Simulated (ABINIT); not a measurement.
The system is NbTe2.

```
Te Nb
1.0
     3.72046    0.00000    0.00000
    -1.86023    3.22202    0.00000
     0.00000    0.00000    7.14827
Te Nb
2 1
Direct
  0.33333 0.66667 0.25437
  0.66667 0.33333 0.74563
  0.00000 0.00000 0.00000
```

Measurements of this composition are mostly on another form, of space group No. 12.

| Item | Value |
| --- | --- |
| Program | ABINIT 10.8.3 (patched build) |
| Task | single point |
| Functional | PBE |
| Potentials or basis | JTH PAW PBE v2.0 |
| Cutoff | 435 eV |
| k mesh | 8 × 8 × 4 |
| Occupations | fermi-dirac, width 0.05 eV |
| Spin | no spin polarisation |

On this cell: pressure -0.2 GPa; largest force 0.127 eV/Å; band gap on the k mesh none (metal or under the smearing width).

The same run follows on a disturbed copy (atoms moved at random, drawn with an rms of 0.05 Å):

```
CELL_PARAMETERS angstrom
3.72046 0.00000 0.00000
-1.86023 3.22202 0.00000
0.00000 0.00000 7.14827
ATOMIC_POSITIONS crystal
Te 0.33429 0.67666 0.25116
Te 0.67594 0.34340 0.74120
Nb 0.00660 0.00327 0.99994
```

**Question.** What changes?

**Answer.** The energy (extrapolated to zero smearing) moves by +3.0 meV/atom; pressure -0.3 GPa; largest force 0.477 eV/Å; band gap on the k mesh none (metal or under the smearing width).

Forces in eV/Å, atoms in the order of the input:
```
Te   0.154 -0.079  0.307
Te  -0.022 -0.065  0.129
Nb  -0.132  0.144 -0.436
```

Stress tensor (GPa, compression positive):
```
-0.57 -0.23  0.56
-0.23 -0.63 -0.04
 0.56 -0.04  0.35
```

Caveats: this functional lacks dispersion, which binds the layers, so the pressure and a relaxed spacing across them are unreliable (some runs).

Time and hardware: of two timed runs behind this (PBE single point; inputs of 3 atoms), the shorter needed 35 s of wall time and the longer 2.1 min, on one thread of Arm Neoverse V2. Launch command: `abinit run.abi > log 2>&1`. The hosts were shared with other jobs.
